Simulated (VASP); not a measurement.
A run of VASP 6.6.1 is set up as follows.

The input INCAR:

```
PREC = Accurate ; ENCUT = 600
EDIFF = 1E-7 ; ISMEAR = 1
SIGMA = 0.1 ; LREAL = False
LASPH = True ; NELM = 80
ALGO = Normal ; ISIF = 3
LWAVE = False ; LCHARG = False
METAGGA = R2SCAN ; LMIXTAU = True
IBRION = 2 ; NSW = 90
EDIFFG = -0.005 ; KPAR = 2
```

KPOINTS

```
regular mesh
0
Gamma
  8 8 8
```

File POSCAR:

```
ZrSn2                                   
1.0
    0.0000000000      4.8332779513      4.9862968920
    2.8379171474      0.0000000000      4.9862968920
    2.8379171474      4.8332779513      0.0000000000
  Zr              Sn            
     2     4
Direct
     0.5000000000000000    0.5000000000000000    0.5000000000000000
     0.7500000000000000    0.7500000000000000    0.7500000000000000
     0.0816656768966962    0.4183343231033038    0.0816656768966962
     0.8316656768966962    0.1683343231033038    0.8316656768966962
     0.4183343231033038    0.0816656768966962    0.4183343231033038
     0.1683343231033038    0.8316656768966962    0.1683343231033038
```

Potentials or basis: VASP PAW PBE potentials, release 64 (Zr_sv, Sn_d).

The run is started by

```sh
$ cat potpaw_PBE.64/Zr_sv/POTCAR potpaw_PBE.64/Sn_d/POTCAR > POTCAR
$ mpirun -np 2 vasp_std > vasp.out
```

(1) Estimate the space group after relaxing (to 0.05 Å).

(2) Predict the relaxed cell.

Answers

(1) Fddd (No. 70).

(2) a = 6.945 Å, b = 5.738 Å, c = 5.605 Å, α = 75.50°, β = 53.12°, γ = 51.38°.

Cost: the r2SCAN cell relaxation behind this (6 atoms in its input) took 42 min on 2 MPI ranks of Intel Xeon 6975P-C (Granite Rapids). The host was shared with other jobs.
